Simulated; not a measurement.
The system is FePbO3.

```xyz
5
Lattice="3.9475 0.0000 0.0000 0.0000 3.9475 0.0000 0.0000 0.0000 3.9475" Properties=species:S:1:pos:R:3 pbc="T T T"
Pb    0.0000    0.0000    0.0000
Fe    1.9738    1.9738    1.9738
O     0.0000    1.9738    1.9738
O     1.9738    0.0000    1.9738
O     1.9738    1.9738    0.0000
```

Measurements of this composition are mostly on another form, of space group No. 63.

- Program: an electronic-structure code
- Task: single point
- Functional: PBEsol
- Potentials or basis: built-in PAW
- Cutoff: 420 eV (not typed: the program's choice for these potentials)
- k mesh: 7 × 7 × 7
- Occupations: fermi-dirac, width 0.05 eV
- Spin: collinear spin, ferromagnetic start
- Starting moments: [0.0, 3.0, 0.0, 0.0, 0.0] μB

On this cell: pressure -12.9 GPa; largest force zero by symmetry; net moment 3.82 μB per cell; site moments Pb +0.03; Fe +2.92; O +0.18 μB; band gap on the k mesh none (metal or under the smearing width).

The same run follows on a disturbed copy (atoms moved at random, drawn with an rms of 0.05 Å):

```
Pb Fe O
1.0
     3.94754    0.00000    0.00000
     0.00000    3.94754    0.00000
     0.00000    0.00000    3.94754
Pb Fe O
1 1 3
Direct
  0.00417 0.00752 0.01327
  0.50682 0.50150 0.50341
  0.99670 0.50157 0.50905
  0.49626 0.99326 0.51213
  0.50231 0.50073 0.99583
```

Problem. What changes?

Solution. The energy (extrapolated to zero smearing) moves by +3.3 meV/atom; pressure -12.6 GPa; largest force 0.369 eV/Å; net moment 3.82 μB per cell; site moments Pb +0.02; Fe +2.89; O +0.18 μB; band gap on the k mesh none (metal or under the smearing width).

Forces on the atoms (eV/Å):
```
Pb   0.048 -0.026 -0.099
Fe  -0.008  0.118  0.220
O   -0.005 -0.131 -0.211
O    0.023  0.159 -0.252
O   -0.058 -0.121  0.343
```

Stress tensor (GPa, compression positive):
```
-12.56   0.01  -0.04
  0.01 -12.59  -0.04
 -0.04  -0.04 -12.69
```

Caveats: a cell with one magnetic atom can't hold antiferromagnetic order, which such compounds often take; semilocal functionals often make such compounds metallic where correlation or magnetic order opens a gap, which also shifts bond lengths; the PAW data sets come from PBE, with cores solved anew for the run's functional, which leaves a small shift of forces and pressure.

Run times: of two timed runs behind this (PBEsol single point; inputs of 5 atoms), the shorter took 5.4 s of wall time and the longer 57 s, on one thread of Intel Xeon at 2.3 GHz. Launch command: `dft run input.yaml --threads 1 --pin off --max-ram 3584MiB --backend cpu --events-out ev --progress --plain --runs-dir out`. The hosts were shared with other jobs. The program was a development build.
